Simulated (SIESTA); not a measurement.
# PbO (Litharge) (P4/nmm) in SIESTA: a series of runs, part 2 of 2

SIESTA 5.4.2. Earlier steps stand in the parts before.

### 3 Optical spectrum, PBE

PbO.fdf

```
SystemName                      Litharge
SystemLabel                     PbO
NumberOfSpecies                 2
NumberOfAtoms                   4
%block ChemicalSpeciesLabel
  1  82 Pb
  2   8 O
%endblock ChemicalSpeciesLabel

LatticeConstant                 1.0 Ang
%block LatticeVectors
     3.9900000000     0.0000000000     0.0000000000
     0.0000000000     3.9900000000     0.0000000000
     0.0000000000     0.0000000000     5.0100000000
%endblock LatticeVectors
AtomicCoordinatesFormat         Fractional
%block AtomicCoordinatesAndAtomicSpecies
     0.5000000000     0.0000000000     0.7600000000  1  Pb
     0.0000000000     0.5000000000     0.2400000000  1  Pb
     0.5000000000     0.5000000000     0.0000000000  2  O
     0.0000000000     0.0000000000     0.0000000000  2  O
%endblock AtomicCoordinatesAndAtomicSpecies

%block kgrid.MonkhorstPack
    7   0   0  0.0
    0   7   0  0.0
    0   0   6  0.0
%endblock kgrid.MonkhorstPack
XC.Functional                   GGA
XC.Authors                      PBE
PAO.BasisSize                   DZP
PAO.EnergyShift                 0.003 Ry
Mesh.Cutoff                     800 Ry
OccupationFunction              FD
ElectronicTemperature           0.05 eV
MaxSCFIterations                120
SCF.MustConverge                false
SCF.Mixer.Method                Pulay
SCF.Mixer.Weight                0.25
SCF.Mixer.History               8
SCF.DM.Tolerance                5.0e-05
SCF.H.Tolerance                 1.0e-03 eV
WriteForces                     true
Charge.Mulliken                 end
OpticalCalculation              true
Optical.Energy.Minimum          0.0 eV
Optical.Energy.Maximum          30 eV
Optical.Broaden                 0.2 eV
%block Optical.Mesh
  7 7 6
%endblock Optical.Mesh
Optical.OffsetMesh              true
Optical.PolarizationType        unpolarized
%block Optical.Vector
  0.0 0.0 1.0
%endblock Optical.Vector
%block PAO.Basis
  Pb 4
  n=6 0 2
    6.167 0.000
  n=6 1 2
    8.915 0.000
  n=5 2 2
    4.155 0.000
  n=6 2 1
    8.915
%endblock PAO.Basis
```

Potentials or basis: PseudoDojo 0.4 standard (PBE files), DZP (energy shift 0.003 Ry; two zetas on semicore shells).

Started as:

```bash
$ siesta < PbO.fdf > PbO.out 2>&1
```

PbO.out:

```text
Version         : 5.4.2

[... 6 lines left out ...]
 NOTE: Please see the manual for full details and compatibility measures.

reinit: Reading from standard input
reinit: Dumping input in INPUT_TMP.26299
************************** Dump of input data file ****************************
SystemName                      Litharge
SystemLabel                     PbO
NumberOfSpecies                 2
NumberOfAtoms                   4
%block ChemicalSpeciesLabel
  1  82 Pb
  2   8 O
%endblock ChemicalSpeciesLabel
LatticeConstant                 1.0 Ang
%block LatticeVectors
     3.9900000000     0.0000000000     0.0000000000
     0.0000000000     3.9900000000     0.0000000000
     0.0000000000     0.0000000000     5.0100000000
%endblock LatticeVectors
AtomicCoordinatesFormat         Fractional
%block AtomicCoordinatesAndAtomicSpecies
     0.5000000000     0.0000000000     0.7600000000  1  Pb
     0.0000000000     0.5000000000     0.2400000000  1  Pb
     0.5000000000     0.5000000000     0.0000000000  2  O
     0.0000000000     0.0000000000     0.0000000000  2  O
%endblock AtomicCoordinatesAndAtomicSpecies
%block kgrid.MonkhorstPack
    7   0   0  0.0
    0   7   0  0.0
    0   0   6  0.0
%endblock kgrid.MonkhorstPack
XC.Functional                   GGA
XC.Authors                      PBE
PAO.BasisSize                   DZP
PAO.EnergyShift                 0.003 Ry
Mesh.Cutoff                     800 Ry
OccupationFunction              FD
ElectronicTemperature           0.05 eV
MaxSCFIterations                120
SCF.MustConverge                false
SCF.Mixer.Method                Pulay
SCF.Mixer.Weight                0.25
SCF.Mixer.History               8
[... 673 lines left out ...]
siesta:     0.000000    0.000000   -0.026636

siesta: Cell volume =         79.759701 Ang**3

siesta: Pressure (static):
siesta:                Solid            Molecule  Units
siesta:           0.00038233          0.00043351  Ry/Bohr**3
siesta:           0.03510435          0.03980266  eV/Ang**3
siesta:          56.24336783         63.77088603  kBar

Basis Enthalpy Calculation:
    Basis Pressure for species 1(Pb) :      0.2000000 GPa
    Basis Pressure for species 2(O) :      0.2000000 GPa

    Orbital volume contribution        =           3.732391 eV
    (Free)E + p_basis*V_orbitals       =       -4725.529685 eV
    (Free)Eharris+ p_basis*V_orbitals  =       -4725.529685 eV

mulliken: Atomic and Orbital Populations:

Species: Pb
Atom  Qatom  Qorb
               6s      6s      6py     6pz     6px     6py     6pz     6px
               5dxy    5dyz    5dz2    5dxz    5dx2-y2 5dxy    5dyz    5dz2
               5dxz    5dx2-y2 6dxy    6dyz    6dz2    6dxz    6dx2-y2
   1 13.143   1.666   0.097   0.413   0.527   0.413  -0.016  -0.001  -0.016
              1.944   1.942   1.947   1.942   1.941   0.059   0.056   0.062

              0.056   0.063   0.007   0.003   0.031   0.003   0.005
   2 13.143   1.666   0.097   0.413   0.527   0.413  -0.016  -0.001  -0.016
              1.944   1.942   1.947   1.942   1.941   0.059   0.056   0.062

              0.056   0.063   0.007   0.003   0.031   0.003   0.005

Species: O
Atom  Qatom  Qorb
               2s      2s      2py     2pz     2px     2py     2pz     2px
               3Pdxy   3Pdyz   3Pdz2   3Pdxz   3Pdx2-y2
   3  6.857   1.994  -0.119   2.014   1.992   2.014  -0.362  -0.340  -0.362
              0.006   0.006   0.004   0.006   0.006
   4  6.857   1.994  -0.119   2.014   1.992   2.014  -0.362  -0.340  -0.362
              0.006   0.006   0.004   0.006   0.006

mulliken: Qtot =       40.000

Mulliken Atomic Populations:
Atom #   charge [q] valence [e]  Species
     1     0.857418   13.142582  Pb
     2     0.857418   13.142582  Pb
     3    -0.857418    6.857418  O
     4    -0.857418    6.857418  O
 Total    -0.000000

Optical: Performing optical calculation:

Optical: Polarization type       = unpolarized
Optical: Minimum of energy range =   0.0000 Ry
Optical: Maximum of energy range =   2.2050 Ry
Optical: Gaussian broadening     =   0.0147 Ry
Optical: Scissor operator        =   0.0000 Ry
Optical: Number of bands         =       72
Optical: Number of electrons     =       40
Optical: BZ mesh dimensions      =    7   7   6

Optical: Vectors defining the plane that contains the Efield:
Optical:      1.00000     0.00000     0.00000
Optical:      0.00000    -1.00000     0.00000

Optical: Checking f-sum rule  0.448535
Optical: For insulators and closed shell systems
Optical: this number should be close to 1 if an enough
Optical: number of unoccupied bands have been included

Job completed
```

Hardware: 1 thread of Arm Neoverse V1, shared host.

What came out:

| Property | Result |
| --- | --- |
| Free energy | -4729.2621 eV |
| Pressure | 5.6 GPa |
| Largest force | 0.432 eV/Å |
| Band gap on the k mesh | 1.38 eV, indirect (least direct gap 2.29 eV) |

Forces in eV/Å, atoms in the order of the input:
```
Pb   0.000  0.000 -0.432
Pb   0.000  0.000  0.432
O    0.000  0.000  0.000
O    0.000  0.000  0.000
```

Dielectric function (mean over the directions given):
```csv
energy (eV),real part,imaginary part
0.30,7.30,0.00
0.90,7.56,0.00
1.60,8.39,0.00
2.30,9.36,0.54
3.00,12.90,4.50
3.60,13.17,13.24
4.30,-0.31,12.21
5.00,0.73,7.40
5.70,1.34,5.48
6.40,-0.27,5.69
7.00,-1.81,4.76
7.70,-1.14,2.31
8.40,-0.13,2.36
9.10,-1.20,2.53
9.80,0.01,3.11
10.40,-1.29,2.85
11.10,-0.64,1.40
11.80,-0.63,0.79
12.50,-0.09,0.79
13.20,0.16,0.70
13.80,0.44,0.76
14.50,0.60,0.86
15.20,0.29,1.17
15.90,0.08,0.94
16.60,0.20,0.78
17.20,0.28,0.48
17.90,0.74,0.50
18.60,0.65,0.83
19.30,0.33,0.68
20.00,0.65,0.64
```

Caveat: the basis holds too few empty states to meet the f-sum rule, so the spectrum is short of weight at high energy; spectra need much finer meshes, so this one isn't converged; independent-particle spectra lack excitons; spin-orbit coupling is left out, which as a rule narrows the gap of such compounds by several tenths of an eV; an odd mesh through Γ misses points on the zone boundary, where band edges often lie; the basis of atomic orbitals isn't converged, which shifts pressures, moduli and gaps.
